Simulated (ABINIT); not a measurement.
Crystal: LaBi.

```
Bi La
1.0
     0.00000    3.28250    3.28250
     3.28250    0.00000    3.28250
     3.28250    3.28250    0.00000
Bi La
1 1
Direct
  0.50000 0.50000 0.50000
  0.00000 0.00000 0.00000
```

* Program: ABINIT 10.8.3 (patched build)
* Task: single point
* Functional: PBE
* Potentials or basis: JTH PAW PBE v2.0
* Cutoff: 599 eV
* k mesh: 7 × 7 × 7
* Occupations: fermi-dirac, width 0.05 eV
* Spin: no spin polarisation

On this cell: pressure 2.3 GPa; largest force zero by symmetry; band gap on the k mesh none (metal or under the smearing width).

The same run follows on a disturbed copy (atoms moved at random, drawn with an rms of 0.05 Å):

```
Bi La
1.0
     0.00000    3.28250    3.28250
     3.28250    0.00000    3.28250
     3.28250    3.28250    0.00000
Bi La
1 1
Direct
  0.49889 0.50429 0.47863
  0.00438 0.00428 0.99654
```

Q: What does the disturbed cell give?

A: The energy (extrapolated to zero smearing) moves by +9.1 meV/atom; pressure 2.5 GPa; largest force 0.371 eV/Å; band gap on the k mesh none (metal or under the smearing width).

Forces in eV/Å, atoms in the order of the input:
```
Bi   0.221  0.290  0.069
La  -0.221 -0.290 -0.069
```

Stress tensor (GPa, compression positive):
```
 2.46 -0.12 -0.03
-0.12  2.61 -0.04
-0.03 -0.04  2.28
```

Caveats: spin-orbit coupling is left out, which moves the levels of the heavy elements.

Run times: of two timed runs behind this (PBE single point; inputs of 2 atoms), the shorter needed 54 s of wall time and the longer 7.8 min, on one thread of Arm Neoverse V1. Launch command: `abinit run.abi > log 2>&1`. The hosts were shared, so the times are rough.
